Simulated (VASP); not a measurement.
# Si (P6_3/mmc) in VASP: a series of runs

One crystal, Si, is run at these levels: PBE; tasks: single point.

Everything below comes from runs of VASP 6.6.1. Logs are shortened: lines on timing, memory, paths and dates and some standing lists are left out, and cuts for length are marked.

## Step 1: Starting point

It takes space group P6_3/mmc (No. 194, hexagonal). Conventional cell: a = 3.851 Å, b = 3.851 Å, c = 6.365 Å, α = 90.00°, β = 90.00°, γ = 120.00°. Around Si (site symmetry 3m) lie 4 Si at 2.36 to 2.38 Å.

This isn't the form of Si at room conditions, which is diamond.

## Step 2: Single point, PBE, collinear spin, typed start (O interstitial, charge +1, atoms relaxed at the host's cell)

The input, INCAR:

```
SYSTEM = Si12O
PREC = Accurate
ENCUT = 520
EDIFF = 1E-7
ISMEAR = 0
SIGMA = 0.02
LREAL = .False.
LASPH = .True.
NELM = 150
ALGO = Normal
ISIF = 2
LWAVE = .False.
LCHARG = .False.
ISPIN = 2
MAGMOM = 0.077 0.077 0.077 0.077 0.077 0.077 0.077 0.077 0.077 0.077 0.077 0.077 0.077
LORBIT = 11
GGA = PE
NBANDS = 43
NELECT = 53.0
```

The input, KPOINTS:

```
regular mesh
0
Gamma
  3 3 3
  0 0 0
```

The input, POSCAR:

```
Si12O
1.0
    0.0000000000      0.0000000000     -6.3650227274
    5.7769209522      3.3353068669      0.0000000000
    0.0000000001     -6.6706137337      0.0000000000
Si O
12 1
Direct
    0.9346143198      0.3113198282      0.3113198282
    0.9346143198      0.0000000000      0.6886801718
    0.9346143198      0.6886801718      0.0000000000
    0.4335322946      0.6537572717      0.6537572717
    0.4335322946      0.3462427283      0.0000000000
    0.4335322946      1.0000000000      0.3462427283
    0.5653856802      0.3113198282      0.3113198282
    0.5653856802      0.0000000000      0.6886801718
    0.5653856802      0.6886801718      0.0000000000
    0.0664677054      0.6537572717      0.6537572717
    0.0664677054      0.3462427283      0.0000000000
    0.0664677054      1.0000000000      0.3462427283
    0.7500000000      0.0000000000      0.0000000000
```

Potentials or basis: VASP PAW PBE potentials, release 64 (Si, O).

Run with:

```sh
cat potpaw_PBE.64/Si/POTCAR potpaw_PBE.64/O/POTCAR > POTCAR
mpirun -np 1 vasp_std > vasp.out
```

OUTCAR:

```text
SYSTEM = Si12O
   PREC = Accurate
   ENCUT = 520
   EDIFF = 1E-7
   ISMEAR = 0
   LREAL = .False.
   LASPH = .True.
   NELM = 150
   ISIF = 2
   ISPIN = 2
   LORBIT = 11
   GGA = PE
   NELECT = 53.0

 ion  position               nearest neighbor table
   1  0.935  0.311  0.311-   7 2.35  11 2.36  12 2.36  13 2.39  10 2.43
   2  0.935  0.000  0.689-   8 2.35  10 2.36  11 2.36  13 2.39  12 2.43
   3  0.935  0.689  0.000-   9 2.35  10 2.36  12 2.36  13 2.39  11 2.43
   4  0.434  0.654  0.654-  10 2.34   9 2.36   8 2.36   7 2.43
   5  0.434  0.346  0.000-  11 2.34   7 2.36   8 2.36   9 2.43
   6  0.434  0.000  0.346-  12 2.34   7 2.36   9 2.36   8 2.43
   7  0.565  0.311  0.311-   1 2.35   5 2.36   6 2.36  13 2.39   4 2.43
   8  0.565  0.000  0.689-   2 2.35   4 2.36   5 2.36  13 2.39   6 2.43
   9  0.565  0.689  0.000-   3 2.35   4 2.36   6 2.36  13 2.39   5 2.43
  10  0.066  0.654  0.654-   4 2.34   3 2.36   2 2.36   1 2.43
  11  0.066  0.346  0.000-   5 2.34   1 2.36   2 2.36   3 2.43
  12  0.066  0.000  0.346-   6 2.34   1 2.36   3 2.36   2 2.43
  13  0.750  0.000  0.000-   2 2.39   8 2.39   3 2.39   9 2.39   1 2.39   7 2.39

  LATTYP: Found a hexagonal cell.
 ALAT       =     6.6706137337
 C/A-ratio  =     0.9541884722

  Lattice vectors:

 A1 = (   5.7769209522,   3.3353068669,   0.0000000000)
 A2 = (   0.0000000001,  -6.6706137337,   0.0000000000)
 A3 = (   0.0000000000,   0.0000000000,  -6.3650227274)

Analysis of symmetry for initial positions (statically):
=====================================================================
 Subroutine PRICEL returns:
 Original cell was already a primitive cell.

 Routine SETGRP: Setting up the symmetry group for a
 hexagonal supercell.

 Subroutine GETGRP returns: Found 12 space group operations
 (whereof  6 operations were pure point group operations)
 out of a pool of 24 trial point group operations.

The static configuration has the point symmetry C_3v.
 The point group associated with its full space group is D_3h.

Analysis of symmetry for dynamics (positions and initial velocities):
=====================================================================
 Subroutine PRICEL returns:
 Original cell was already a primitive cell.

 Routine SETGRP: Setting up the symmetry group for a
 hexagonal supercell.

 Subroutine GETGRP returns: Found 12 space group operations
 (whereof  6 operations were pure point group operations)
 out of a pool of 24 trial point group operations.

The dynamic configuration has the point symmetry C_3v.
 The point group associated with its full space group is D_3h.

Analysis of structural, dynamic, and magnetic symmetry:
=====================================================================
 Subroutine PRICEL returns:
 Original cell was already a primitive cell.

 Routine SETGRP: Setting up the symmetry group for a
 hexagonal supercell.

 Subroutine GETGRP returns: Found 12 space group operations
 (whereof  6 operations were pure point group operations)
 out of a pool of 24 trial point group operations.

The overall configuration has the point symmetry C_3v.
 The point group associated with its full space group is D_3h.

 Subroutine INISYM returns: Found 12 space group operations
 (whereof  6 operations are pure point group operations),
 and found     1 'primitive' translations

----------------------------------------------------------------------------------------

                                     Primitive cell

  volume of cell :     245.2800

  direct lattice vectors                    reciprocal lattice vectors
     0.000000000  0.000000000 -6.365022727     0.000000000  0.000000000 -0.157108630
     5.776920952  3.335306867  0.000000000     0.173102594  0.000000000  0.000000000
     0.000000000 -6.670613734  0.000000000     0.086551297 -0.149911244  0.000000000

  length of vectors
     6.365022727  6.670613734  6.670613734     0.157108630  0.173102594  0.173102594

[... 82 lines left out ...]
   NELM   =    150;   NELMIN=  2; NELMDL= -5     # of ELM steps
   EDIFF  = 0.1E-06   stopping-criterion for ELM
   LREAL  =      F    real-space projection
   EDIFFG = 0.1E-05   stopping-criterion for IOM
   NSW    =      0    number of steps for IOM
   IBRION =     -1    ionic relax: 0-MD 1-quasi-New 2-CG
   NFREE  =      0    steps in history (QN), initial steepest desc. (CG)
   ISIF   =      2    stress and relaxation
   ISYM   =      2    0-nonsym 1-usesym 2-fastsym
   POTIM  = 0.5000    time-step for ionic-motion
   TEBEG  =    0.0;   TEEND  =   0.0 temperature during run
   PSTRESS=    0.0 pullay stress
   NELECT =      53.0000    total number of electrons
   NUPDOWN=      -1.0000    fix difference up-down
   EMIN   =  10.00;   EMAX   =-10.00  energy-range for DOS
   EFERMI =   0.00;   METHOD = LEGACY
   ISMEAR =     0;   SIGMA  =   0.02  broadening in eV -4-tet -1-fermi 0-gaus
   EFERMI_NEDOS =   21; number of points for ismear=-14 and -15
   IALGO  =     38    algorithm
   IMIX   =      4    mixing-type and parameters
     AMIX     =   0.40;   BMIX     =  1.00
     AMIX_MAG =   1.60;   BMIX_MAG =  1.00
  volume/ion in A,a.u.               =      18.87       127.33
  Fermi-wavevector in a.u.,A,eV,Ry     =   0.982380  1.856429 13.130574  0.965070
  Thomas-Fermi vector in A             =   2.113458
   LORBIT       =     11    0 simple, 1 ext, 2 COOP (PROOUT), +10 PAW based schemes
   GGA     = PE    functional components
   LHFCALC =     F    Hartree Fock is set to
   AEXX    =    0.0000 exact exchange contribution
   IVDW    =     0    specifies the selected vdW correction
   LEPSILON=     F    determine dielectric tensor
   LRPA    =     F    only Hartree local field effects (RPA)
 spin polarized calculation
 Gauss-broadening in eV      SIGMA  =   0.02
  energy-cutoff  :      520.00
  volume of cell :      245.28
 maximum number of plane-waves:      6630
 NGX is ok and might be reduce to    48
   NGX = 23   NGY = 25   NGZ = 25

 number of electron      52.9999997 magnetization       0.5810196

 number of electron      52.9999995 magnetization      -0.1066163

 Free energy of the ion-electron system (eV)
  ---------------------------------------------------
  ext. energy  EPLUGINS =         0.00000000
  ---------------------------------------------------
  free energy    TOTEN  =       -74.23332461 eV

  energy without entropy =      -74.23121077  energy(sigma->0) =      -74.23226769

 E-fermi :   5.0860     XC(G=0):  -9.4769

 val. band max:        5.0759956540   @ k =   0.3333   0.3333  -0.0000
 cond. band min:       5.2633362746   @ k =   0.0000   0.3333  -0.0000
 fundamental gap:      0.1873406206
 Fermi energy:         5.0860406403

 spin component 1

 k-point     1 :       0.0000    0.0000    0.0000
  band No.  band energies     occupation
      1     -12.3178      1.00000
      2      -5.6873      1.00000
      3      -3.8761      1.00000
      4      -3.4128      1.00000
      5      -3.4128      1.00000
      6      -2.8661      1.00000
[... 235 lines left out ...]
     37       9.2493      0.00000
     38       9.9353      0.00000
 Fermi energy:         5.0860406403

 spin component 2

 k-point     1 :       0.0000    0.0000    0.0000
  band No.  band energies     occupation
      1     -12.3643      1.00000
      2      -5.6961      1.00000
      3      -3.8851      1.00000
      4      -3.4195      1.00000
      5      -3.4195      1.00000
      6      -2.8747      1.00000
[... 235 lines left out ...]
     37       9.2353      0.00000
     38       9.9300      0.00000
 [bands above 38 left out]

------------------------ aborting loop because EDIFF is reached ----------------------------------------

  FORCE on cell =-STRESS in cart. coord.  units (eV):
  Direction    XX          YY          ZZ          XY          YZ          ZX
  --------------------------------------------------------------------------------------
  -------------------------------------------------------------------------------------
  Total      -11.3730543    -11.3730543     -6.4621157      0.0000000      0.0000000      0.0000000
  in kB      -74.2891721    -74.2891721    -42.2107563      0.0000000      0.0000000      0.0000000
  external PRESSURE =     -63.5963668 kB  Pullay stress =       0.0000000 kB

 VOLUME and BASIS-vectors are now :
 -----------------------------------------------------------------------------
  energy-cutoff  :      520.00
  volume of cell :      245.28
      direct lattice vectors                 reciprocal lattice vectors
     0.000000000  0.000000000 -6.365022727     0.000000000  0.000000000 -0.157108630
     5.776920952  3.335306867  0.000000000     0.173102594  0.000000000  0.000000000
     0.000000000 -6.670613734  0.000000000     0.086551297 -0.149911244  0.000000000

 POSITION                                       TOTAL-FORCE (eV/Angst)
 -----------------------------------------------------------------------------------
      1.79847     -1.03835     -5.94884         0.012706     -0.007336     -0.007348
      0.00000     -4.59392     -5.94884        -0.000000      0.014672     -0.007348
      3.97845      2.29696     -5.94884        -0.012706     -0.007336     -0.007348
      3.77670     -2.18048     -2.75944         0.002980     -0.001721     -0.001758
      2.00022      1.15483     -2.75944        -0.002980     -0.001721     -0.001758
      0.00000     -2.30965     -2.75944        -0.000000      0.003441     -0.001758
      1.79847     -1.03835     -3.59869         0.012706     -0.007336      0.007348
      0.00000     -4.59392     -3.59869        -0.000000      0.014672      0.007348
      3.97845      2.29696     -3.59869        -0.012706     -0.007336      0.007348
      3.77670     -2.18048     -0.42307         0.002980     -0.001721      0.001758
      2.00022      1.15483     -0.42307        -0.002980     -0.001721      0.001758
      0.00000     -2.30965     -0.42307        -0.000000      0.003441      0.001758
      0.00000      0.00000     -4.77377        -0.000000      0.000000      0.000000
 -----------------------------------------------------------------------------------
    total drift:                               -0.000000     -0.000000     -0.000000

  FREE ENERGIE OF THE ION-ELECTRON SYSTEM (eV)
  ---------------------------------------------------
  free  energy   TOTEN  =       -74.2333246106 eV

  energy  without entropy=      -74.2312107693  energy(sigma->0) =      -74.23226769

 total charge

# of ion       s       p       d       tot
------------------------------------------
    1        0.762   0.852   0.000   1.614
    2        0.762   0.852   0.000   1.614
    3        0.762   0.852   0.000   1.614
    4        0.767   0.887   0.000   1.654
    5        0.767   0.887   0.000   1.654
    6        0.767   0.887   0.000   1.654
    7        0.762   0.852   0.000   1.614
    8        0.762   0.852   0.000   1.614
    9        0.762   0.852   0.000   1.614
   10        0.767   0.887   0.000   1.654
   11        0.767   0.887   0.000   1.654
   12        0.767   0.887   0.000   1.654
   13        1.607   3.221   0.000   4.828
--------------------------------------------------
tot         10.781  13.657   0.000  24.438

 magnetization (x)

# of ion       s       p       d       tot
------------------------------------------
    1       -0.000  -0.002   0.000  -0.002
    2       -0.000  -0.002   0.000  -0.002
    3       -0.000  -0.002   0.000  -0.002
    4       -0.000  -0.004   0.000  -0.004
    5       -0.000  -0.004   0.000  -0.004
    6       -0.000  -0.004   0.000  -0.004
    7       -0.000  -0.002   0.000  -0.002
    8       -0.000  -0.002   0.000  -0.002
    9       -0.000  -0.002   0.000  -0.002
   10       -0.000  -0.004   0.000  -0.004
   11       -0.000  -0.004   0.000  -0.004
   12       -0.000  -0.004   0.000  -0.004
   13       -0.001  -0.027   0.000  -0.028
--------------------------------------------------
tot         -0.002  -0.059   0.000  -0.061
```

Wall time 1.8 min (1 thread of Intel Xeon Platinum 8488C (Sapphire Rapids), shared host); peak memory 0.45 GiB.

What came out:

- Free energy: -74.2333 eV
- Largest force: 0.016 eV/Å
- Band gap on the k mesh: none (metal or under the smearing width)
- Net moment: -0.11 μB per cell
- Site moments: Si -0.00; O -0.03 μB
- Valence electrons inside the program's atomic spheres: Si 1.61, 1.65; O 4.83

Forces on the atoms (eV/Å):
```
Si   0.013 -0.007 -0.007
Si   0.000  0.015 -0.007
Si  -0.013 -0.007 -0.007
Si   0.003 -0.002 -0.002
Si  -0.003 -0.002 -0.002
Si   0.000  0.003 -0.002
Si   0.013 -0.007  0.007
Si   0.000  0.015  0.007
Si  -0.013 -0.007  0.007
Si   0.003 -0.002  0.002
Si  -0.003 -0.002  0.002
Si   0.000  0.003  0.002
O    0.000  0.000  0.000
```

Levels at points of the mesh, in eV from the Fermi level:
Spin up:
```
           k point  band 24  band 25  band 26  band 27  band 28  band 29
(0.00, 0.00, 0.00)    -0.22    -0.02     0.44     1.08     1.08     1.94
```
Spin down:
```csv
k point,band 22,band 23,band 24,band 25,band 26,band 27,band 28,band 29,band 30,band 31
"(0.00, 0.00, 0.00)",-0.85,-0.23,-0.23,-0.07,0.43,1.07,1.07,1.93,1.97,3.11
```

Caveat: the k mesh is coarse (spacing up to 0.36 Å⁻¹), so the values aren't converged; the cell carries a net charge on a neutralising background, which shifts energy and pressure; the cell is charged against a uniform background, so pressure and absolute levels hang on convention.

## Step 3: Single point, PBE

The input, INCAR:

```
SYSTEM = Si
ALGO     = Normal         ! electronic algorithm
EDIFF    = 1E-7           ! SCF threshold, eV
ENCUT    = 520            ! plane-wave cutoff, eV
GGA      = PE             ! functional
ISIF     = 2              ! what is computed and relaxed
ISMEAR   = 0              ! smearing method
LASPH    = .True.         ! aspherical terms in the spheres
LCHARG   = .False.        ! write CHGCAR
LREAL    = .False.        ! projectors in reciprocal space
LWAVE    = .False.        ! write WAVECAR
NBANDS   = 16             ! bands
NELM     = 100            ! most SCF steps
PREC     = Accurate       ! precision mode
SIGMA    = 0.02           ! smearing width, eV
```

The input, KPOINTS:

```
k-points
0
Gamma
  12 12 6
  0 0 0
```

The input, POSCAR:

```
Si
1.0
    3.8512806306      0.0000000000      0.0000000000
   -1.9256403153      3.3353068632      0.0000000000
    0.0000000000      0.0000000000      6.3650226841
Si
4
Direct
    0.3333333333      0.6666666667      0.0629309398
    0.6666666667      0.3333333333      0.5629309398
    0.3333333333      0.6666666667      0.4370690602
    0.6666666667      0.3333333333      0.9370690602
```

Potentials or basis: VASP PAW PBE potentials, release 64 (Si).

Run with:

```sh
cat potpaw_PBE.64/Si/POTCAR > POTCAR
mpirun -np 1 vasp_std > vasp.out
```

Run time: 46 s. Hardware: 1 thread of AMD EPYC 9R45 (Zen 5), shared host; peak memory 0.19 GiB.

Results (log left out):

```yaml
Free_energy: -21.6552 eV
Pressure: -0.1 GPa
Band_gap_on_the_k_mesh: 0.45 eV, indirect (least direct gap 0.99 eV)
```

Levels at points of the mesh, in eV from the valence-band top:
```csv
k point,band 5,band 6,band 7,band 8,band 9,band 10,band 11,band 12
"(0.00, 0.00, 0.00)",-1.49,-0.33,0.00,0.00,0.99,2.02,2.02,2.32
"(0.50, 0.00, 0.00)",-4.58,-3.00,-2.92,-1.42,0.45,2.33,3.02,3.13
"(0.00, 0.00, 0.50)",-0.91,-0.91,-0.91,-0.91,1.77,1.77,2.99,2.99
"(0.50, 0.00, 0.50)",-2.41,-2.41,-2.38,-2.38,0.92,0.92,1.70,1.70
```

A k mesh can miss the band edges. PBE gaps usually lie below the measured ones, often by a third to a half.
